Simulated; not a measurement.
Li6WO6: Core-level photoemission

Cell: a computed structure from the Materials Project (it need not be an observed phase), repeated to a supercell; a hole's nearest image is 5.7 Å away.

```cif
data_Li6WO6
_symmetry_space_group_name_H-M 'R-3:H'
_symmetry_Int_Tables_number 148
_cell_length_a 5.6775
_cell_length_b 5.6775
_cell_length_c 13.5450
_cell_angle_alpha 90.000
_cell_angle_beta 90.000
_cell_angle_gamma 120.000
loop_
_atom_site_label
_atom_site_type_symbol
_atom_site_symmetry_multiplicity
_atom_site_Wyckoff_symbol
_atom_site_fract_x
_atom_site_fract_y
_atom_site_fract_z
Li1 Li 18 f 0.6874 0.7389 0.2278
W13 W 3 a 0.0000 0.0000 0.0000
O15 O 18 f 0.7139 0.7312 0.0824
```

One atom of each set is listed; the run and its k-mesh use a cell of 26 atoms with edges of 9.61, 9.61, 9.61 Å.

Method: Kohn–Sham DFT, PBE, plane waves and PAW, scalar-relativistic, 420 eV cutoff, Γ-centred 4×4×4 k-points, fixed occupations.

Each value is a total-energy difference between the cell with one core hole and the ground state (ΔSCF), counted from the top of the valence band. The valence electrons get no spin in the cell with the hole, so they can't polarise against the unpaired core electron; that puts absolute values high, by some tenths of an eV and in some cases by about 1 eV. The periodic images are corrected with the calculated ε∞ = 3.57, 3.57, 3.80.

(1) Give the W 4f, O 1s lines of each distinct site.

The program doubts some values: a dataset with a hole scatters outside its bounds, by up to a tenth of an eV or more; the hole's higher moments are large; the potential far from the hole hasn't levelled off; the cell is too small to check the potential alignment. Absolute PBE values can be off by an eV or more, and the 3d and 4f lines of heavy atoms by several eV. Multiplets, satellites and widths aren't calculated.

The run took 3.7 min of wall time (3.6 min of CPU time) and 0.94 GiB at its peak, on 1 thread of Intel Xeon Platinum 8375C CPU @ 2.90GHz (Ice Lake) (x86_64; 16 cores open to the job, memory cap 2.5 GiB, no GPU), a shared host with a load of 1.2 a core.

## Answers

(1) 

```json
{"line": "W 4f", "atom": "13", "first shell": "6 O at 1.93 Å", "E_B (eV)": "33.9", "j = l + ½ / j = l − ½ (eV)": "33.0 / 35.1"}
{"line": "O 1s", "atom": "15", "first shell": "4 Li at 1.89–2.03 Å, 1 W at 1.93 Å", "E_B (eV)": "527.3", "j = l + ½ / j = l − ½ (eV)": "–"}
```

For p, d and f shells E_B is the weighted mean of the two lines, whose splitting comes from the free atom's Dirac orbitals.
